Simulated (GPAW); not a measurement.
# CuCl2 (I4/mmm) in GPAW: single point with PBE

Aim: the single point of CuCl2 with PBE.

All numbers are computed with GPAW 26.7.0; they aren't measurements. Logs are shortened: lines on timing, memory, paths and dates and some standing lists are left out, and cuts for length are marked. The log counts tension as positive stress, the text compression.

### 1 The undisturbed crystal

The structure is tetragonal, space group I4/mmm (No. 139). The conventional cell has a = 4.510 Å, b = 4.510 Å, c = 13.720 Å, α = 90.00°, β = 90.00°, γ = 90.00°. Cu (site symmetry 4/mmm) is surrounded by 4 Cl at 2.25 Å. Cl (site symmetry mmm) is surrounded by 2 Cu at 2.25 Å.

Measurements of this composition are mostly on another form, of space group No. 12.

### 2 Single point, PBE (atoms moved at random, drawn with an rms of 0.05 Å)

File run.py:

```python
from ase.dft.bandgap import bandgap
from ase.io import read, write
from ase.units import GPa
from gpaw import GPAW, PW

atoms = read('CuCl2.xyz')

calc = GPAW(mode=PW(600),
            xc='PBE',
            kpts={'size': (8, 8, 8), 'gamma': True},
            occupations={'name': 'fermi-dirac', 'width': 0.05},
            nbands=25,
            convergence={'density': 1e-05, 'energy': 1e-05},
            maxiter=150,
            txt='gpaw.txt')
atoms.calc = calc
energy = atoms.get_potential_energy()
forces = atoms.get_forces()
stress = atoms.get_stress()
calc.write('gs.gpw')
write('result.traj', atoms)
print(f'Energy: {energy:.6f} eV')
print('Forces (eV/A):')
print(forces.round(4))
print('Stress (GPa):', (stress / GPa).round(3))
print('Fermi level:', round(calc.get_fermi_level(), 4), 'eV')
print(f'Gap: {bandgap(calc)[0]:.4f} eV, direct: {bandgap(calc, direct=True)[0]:.4f} eV')
```

File CuCl2.xyz:

```xyz
3
Lattice="-2.2548590000 2.2548590000 6.8599030000 2.2548590000 -2.2548590000 6.8599030000 2.2548590000 2.2548590000 -6.8599030000" Properties=species:S:1:pos:R:3 pbc="T T T"
Cu    -0.0136418970     -0.0235542571      0.0541520743
Cl     2.3019742788     -0.0011883107     -0.0168547817
Cl     0.0236805292      2.2391336133     -0.0210187428
```

Potentials or basis: GPAW PAW data sets (gpaw-data 1.2.1), pw.

Launch:

```bash
OMP_NUM_THREADS=1 python run.py
```

gpaw.txt:

```text
__  _  _
 | _ |_)|_||  |
 |__||  | ||/\| - 26.7.0

Input parameters:
  mode=PW(ecut=600.0),
  convergence={'density': 1e-05, 'energy': 1e-05},
  kpts=MonkhorstPack(size=(8, 8, 8), gamma=True),
  maxiter=150,
  nbands=25,
  occupations=Occupations(name='fermi-dirac', width=0.05),
  xc=XC(name='PBE')

Diagonalizing LCAO Hamiltonian
Converting LCAO to pw mode

         Cl
       Cu    Cl

Atoms  # Å, Bohr magnetons
|   | symbol |         x |         y |         z |    initial magnetic moments |
|---|--------|-----------|-----------|-----------|-----------------------------|
| 0 |     Cu | -0.013642 | -0.023554 |  0.054152 | ( 0.0000,  0.0000,  0.0000) |
| 1 |     Cl |  2.301974 | -0.001188 | -0.016855 | ( 0.0000,  0.0000,  0.0000) |
| 2 |     Cl |  0.023681 |  2.239134 | -0.021019 | ( 0.0000,  0.0000,  0.0000) |

Unit cell  # Å
| periodic |         x |         y |         z |  lengths |     angles |
|----------|-----------|-----------|-----------|----------|------------|
|      yes | -2.254859 |  2.254859 |  6.859903 | 7.564856 | 145.316523 |
|      yes |  2.254859 | -2.254859 |  6.859903 | 7.564856 | 145.316523 |
|      yes |  2.254859 |  2.254859 | -6.859903 | 7.564856 |  49.863082 |

Number of symmetries: 1
Symmetry operations  # r_c * U_cc + t_c -> r_c
|   | kind |            matrix            |
|---|------|------------------------------|
| 0 |  E   |  1, 0, 0,  0, 1, 0,  0, 0, 1 |

BZ-sampling:
  Number of BZ points: 512
  Number of IBZ points: 260

  Monkhorst-Pack size: [8, 8, 8]
  Monkhorst-Pack shift: [0.0625, 0.0625, 0.0625]

K-points  # in reciprocal-cell coordinates
|     |                                coordinates |     weight |
|-----|--------------------------------------------|------------|
|   0 | (  0.00000000,   0.00000000,   0.00000000) | 0.00195312 |
|   1 | (  0.00000000,   0.00000000,   0.12500000) | 0.00390625 |
|   2 | (  0.00000000,   0.00000000,   0.25000000) | 0.00390625 |
|   3 | (  0.00000000,   0.00000000,   0.37500000) | 0.00390625 |
|   4 | (  0.00000000,   0.00000000,   0.50000000) | 0.00195312 |
|   5 | (  0.00000000,   0.12500000,  -0.37500000) | 0.00390625 |
|   6 | (  0.00000000,   0.12500000,  -0.25000000) | 0.00390625 |
|   7 | (  0.00000000,   0.12500000,  -0.12500000) | 0.00390625 |
|   8 | (  0.00000000,   0.12500000,   0.00000000) | 0.00390625 |
|   9 | (  0.00000000,   0.12500000,   0.12500000) | 0.00390625 |
| ... |                                            |            |
| 259 | (  0.50000000,   0.50000000,   0.50000000) | 0.00195312 |

Plane wave coefficients: 4682
Cutoff: 600.0 eV

Spin-components: 1 (collinear spins)
Bands:           25
Projectors:      16
Spin-degeneracy: 2
Datatype:        complex128

Parallelization:
  kpt:    1
  domain: 1
  band:   1

Density:
  Valence electrons: 25.0
  Components: 1
  Grid points: [45 45 45]
  Charge: 0.0  # |e|

Potential:
  Grid points: [45 45 45]

species:
  Cu:
    name:    Copper
    Z:       29.0
    valence: 11
    core:    18
    charge:  0.0  # [|e|]
    compensation charges:
      type: gauss
      rc: 0.33  # [Å]
      lmax: 2
    cutoffs:
      filter: 2.06  # [Å]
      core: 2.43  # [Å]
    projectors
    | kind |    occ | energy [eV] | rcut [Å] |
    |------|--------|-------------|----------|
    |   4s |  1.000 |      -4.609 |    1.164 |
    |   4p |  0.000 |      -0.698 |    1.164 |
    |   3d | 10.000 |      -5.039 |    1.058 |
    |    s |        |      22.603 |    1.164 |
    |    p |        |      26.513 |    1.164 |
    |    d |        |      22.172 |    1.058 |

    Using partial waves for Cu as LCAO basis

  Cl:
    name:    Chlorine
    Z:       17.0
    valence: 7
    core:    10
    charge:  0.0  # [|e|]
    compensation charges:
      type: gauss
      rc: 0.25  # [Å]
      lmax: 2
    cutoffs:
      filter: 1.40  # [Å]
      core: 1.49  # [Å]
    projectors
    | kind |    occ | energy [eV] | rcut [Å] |
    |------|--------|-------------|----------|
    |   3s |  2.000 |     -20.689 |    0.794 |
    |   3p |  5.000 |      -8.594 |    0.794 |
    |    s |        |       6.523 |    0.794 |
    |    p |        |      18.617 |    0.794 |
    |    d |        |       0.000 |    0.794 |

    Using partial waves for Cl as LCAO basis

Reference energy: -70131.350633  # eV

eigensolver:
  PPCG
  Converge bands: occupied
  niter=2

density mixing:
  MSR1-Mixer
  Pratt-step length: 0.05
  Maximum mixing coefficient: 0.75
  Old densities: 10
  SVD Regularization: 0.005
  Good broyden scale: 1.0
  Trust region scale: 1.0
  Backstep threshold: 4.0
  History deletion threshold: 6.0
  Fourier metric: weight=20.0, sigma=0.015

occupation numbers:
  Fermi-Dirac:
    width: 0.0500  # eV

poisson solver:
  ecut: 4800.0  # eV

xc functional:
  name: PBE with 2 nearest neighbor stencil

convergence criteria:
[... 6 lines left out ...]
|iter     | |      energy | eigst |  dens |
|---------|-|-------------|-------|-------|
|iter:   1| |  -10.513359 | -0.01 |       |
|iter:   2| |   -9.563253 | -1.23 | -1.06 |
|iter:   3| |   -8.290715 | -0.99 | -1.15 |
|iter:   4| |   -8.233512 | -2.39 | -1.59 |
|iter:   5| |   -8.270693 | -2.11 | -1.69 |
|iter:   6| |   -8.207223 | -2.63 | -1.79 |
|iter:   7| |   -8.205660 | -3.84 | -2.42 |
|iter:   8| |   -8.205836 | -5.07 | -3.09 |
|iter:   9| |   -8.205668c| -5.67 | -3.38 |
|iter:  10| |   -8.205688c| -7.21 | -3.93 |
|iter:  11| |   -8.205703c| -7.68c| -4.27 |
|iter:  12| |   -8.205705c| -8.45c| -5.31c|

Converged in 12 steps
Energy contributions relative to reference atoms: (reference = -70131.350633)

Energy contributions:
  Kinetic:          -0.291174
  Coulomb:          -1.783402
  Zero:              0.111555
  External:          0.000000
  Xc:               -6.233838
  Entropy:          -0.017689
  Spinorbit:         0.000000
  ----------------------------
  Free energy:      -8.214549
  Extrapolated:     -8.205705

dipole moment: (-21.581139, 30.983289, -14.029608)  # |e|*Ang

Fermi level: -2.837
Eigenvalues  # (at kpt = [0.000, 0.000, 0.000])
| band index |      eig [eV] | occ [0-2] |
|------------|---------------|-----------|
|          0 |       -17.470 |     2.000 |
|        ... |               |           |
|          5 |        -4.856 |     2.000 |
|          6 |        -4.531 |     2.000 |
|          7 |        -4.399 |     2.000 |
|          8 |        -4.382 |     2.000 |
|          9 |        -4.155 |     2.000 |
|         10 |        -3.787 |     2.000 |
[... 8 lines left out ...]
|         19 |         7.593 |     0.000 |
|         20 |         8.372 |     0.000 |
|        ... |               |           |
|         24 |        11.228 |     0.000 |

No gap
No difference between direct/indirect transitions

Forces  # eV/Ang
|        x |        y |        z |
|----------|----------|----------|
|  0.52709 |  0.04839 |  0.04356 |  # Cu   0
| -0.60295 | -0.00270 | -0.02258 |  # Cl   1
|  0.07583 | -0.04570 | -0.02103 |  # Cl   2

Stress tensor  # eV/Ang^3
|         x |         y |         z |
|-----------|-----------|-----------|
| -0.005893 |  0.000080 | -0.000264 |
|  0.000080 | -0.004399 | -0.000024 |
| -0.000264 | -0.000024 |  0.000524 |

# Writing to gs.gpw (mode='')
```

Wall time 9.3 min (1 thread of AMD EPYC 9B45 (Zen 5), shared host); peak memory 1 GiB.

Results:

```yaml
Free_energy: -8.2145 eV
Pressure: 0.5 GPa
Largest_force: 0.603 eV/Å
Band_gap_on_the_k_mesh: none (metal or under the smearing width)
```

Forces on the atoms (eV/Å):
```
Cu   0.527  0.048  0.044
Cl  -0.603 -0.003 -0.023
Cl   0.076 -0.046 -0.021
```

Stress tensor (GPa, compression positive):
```
 0.94 -0.01  0.04
-0.01  0.70  0.00
 0.04  0.00 -0.08
```

Levels at points of the mesh, in eV from the Fermi level:
```
           k point  band 9  band 10  band 11  band 12  band 13  band 14  band 15  band 16  band 17  band 18
(0.00, 0.00, 0.00)   -1.55    -1.32    -0.95    -0.65    -0.65     3.19     5.74     7.91     8.98    10.15
(0.00, 0.00, 0.50)   -0.85    -0.35    -0.35     0.20     1.93     5.32     8.21     8.35     8.40     8.62
(0.00, 0.50, 0.00)   -1.53    -1.33    -0.56    -0.44    -0.37     6.31     6.64     8.00     8.06     9.76
(0.00, 0.50, 0.50)   -1.48    -1.33    -0.56    -0.45    -0.37     6.30     6.65     8.01     8.07     9.75
(0.50, 0.00, 0.00)   -1.48    -1.33    -0.56    -0.45    -0.37     6.30     6.66     8.01     8.07     9.76
(0.50, 0.00, 0.50)   -1.53    -1.33    -0.56    -0.44    -0.37     6.30     6.64     8.01     8.07     9.73
(0.50, 0.50, 0.00)   -0.85    -0.35    -0.35     0.20     1.93     5.32     8.20     8.35     8.44     8.59
(0.50, 0.50, 0.50)   -1.55    -1.32    -0.95    -0.65    -0.65     3.27     6.06     7.29     9.64     9.96
```

Caveat: with these Cu and Au data sets, volumes or pressures lay over 1.5 % or 2 GPa off other programs in two to four cells of ten; an odd number of electrons without spin polarisation forces a metal; a magnetic or distorted state may lie lower; the run has no spin polarisation; semilocal functionals often make such compounds metallic where correlation or magnetic order opens a gap, which also shifts bond lengths; the program warned that so skewed a cell can give wrong results.
